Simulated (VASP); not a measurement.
A run of VASP 6.6.1 is set up as follows.

The input INCAR:

```
  ALGO = Normal
  EDIFF = 1E-6
  EDIFFG = -0.001
  ENCUT = 600
  GGA = PE
  IBRION = 2
  ISIF = 3
  ISMEAR = 0
  LASPH = True
  LCHARG = False
  LREAL = False
  LWAVE = False
  NELM = 100
  NSW = 80
  PREC = Accurate
  SIGMA = 0.01
```

Contents of KPOINTS:

```
k-points
0
Gamma
  8 8 8
```

File POSCAR:

```
MgSe
1.0
    0.0000000000      2.9974986269      2.9974986269
    2.9974986269      0.0000000000      2.9974986269
    2.9974986269      2.9974986269      0.0000000000
Mg Se
1 1
Direct
    0.0000000000      0.0000000000      0.0000000000
    0.2500000000      0.2500000000      0.2500000000
```

Potentials or basis: VASP PAW PBE potentials, release 64 (Mg, Se).

Run with:

```console
$ cat potpaw_PBE.64/Mg/POTCAR potpaw_PBE.64/Se/POTCAR > POTCAR
$ mpirun -np 1 vasp_std > vasp.out
```

(1) Predict the relaxed cell.

(2) What does it give for the relaxed volume?

Results:

(1) a = 4.238 Å, b = 4.238 Å, c = 4.238 Å, α = 60.00°, β = 60.00°, γ = 60.00°.

(2) 26.91 Å³/atom.

Timing: the PBE cell relaxation behind this (2 atoms in its input) needed 34 s of wall time on one MPI rank of Intel Xeon Platinum 8375C (Ice Lake). The host was shared with other jobs.
